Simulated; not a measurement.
Field gradients of Th3P4 from run to run

Cell of run 1: an entry of the Crystallography Open Database (COD), atoms as given.

```cif
data_Th3P4
_symmetry_space_group_name_H-M 'I-43d'
_symmetry_Int_Tables_number 220
_cell_length_a 8.6170
_cell_length_b 8.6170
_cell_length_c 8.6170
_cell_angle_alpha 90.000
_cell_angle_beta 90.000
_cell_angle_gamma 90.000
loop_
_atom_site_label
_atom_site_type_symbol
_atom_site_symmetry_multiplicity
_atom_site_Wyckoff_symbol
_atom_site_fract_x
_atom_site_fract_y
_atom_site_fract_z
Th Th 12 a 0.3750 0.0000 0.2500
P P 16 c 0.0830 0.0830 0.0830
```

One atom of each set is listed; the run and its k-mesh use a cell of 14 atoms with edges of 7.46, 7.46, 7.46 Å.

Relaxed positions (PBE, cell held):

Th (0.3750, 0.0000, 0.2500)
P (0.0791, 0.0791, 0.0791)

All runs are DFT with the program (plane waves and PAW, scalar-relativistic unless spin–orbit coupling is named, Γ-centred meshes, Fermi–Dirac smearing where given) in this cell.

Run 1: PBE, atoms as given; 420 eV, 5×5×5 k-points, smearing 0.02 eV.
Run 2: PBE, atoms relaxed; 420 eV, 5×5×5 k-points, smearing 0.02 eV.
Run 3: r2SCAN, at the relaxed atoms; 500 eV, 5×5×5 k-points, smearing 0.02 eV.

(1) What does each run give, and what moves the gradients most?

## Answers

(1) 

```json
{"run": "1", "Th V_zz (η)": "-5.04 (0.00)", "P V_zz (η)": "-0.72 (0.00)"}
{"run": "2", "Th V_zz (η)": "1.25 (0.00)", "P V_zz (η)": "-0.58 (0.00)"}
{"run": "3", "Th V_zz (η)": "1.00 (0.00)", "P V_zz (η)": "-0.52 (0.00)"}
```

V_zz in 10²¹ V/m². Against run 1, the gradient tensors on these sites move by at most 6.28 in run 2 (Th), 6.04 in run 3 (Th). Taken one at a time, the positions of the atoms (as given or relaxed) move the tensors on these sites by up to 6.28 (largest principal value of the change, on Th), the functional (r2SCAN with its higher cutoff) by 0.25 (Th).

Leaving out spin–orbit coupling shifts gradients on Th by tens of per cent. In runs 1, 2, 3 the gap is small for the k-mesh or the smearing, and small gradients can still move by 0.1 × 10²¹ V/m² or more. In run 1 the atoms aren't at the calculated equilibrium (largest force 0.32 eV/Å).

Run times: 3 timed runs behind this (inputs of 14 atoms) took 49 s to 1.9 min of wall time each, on one thread of Arm Neoverse V1. Launch command: `dft run input.yaml --threads 1 --pin off --max-ram 3072MiB --backend cpu --events-out ev --progress --plain --runs-dir out`. The hosts were shared with other jobs. The program was a development build.
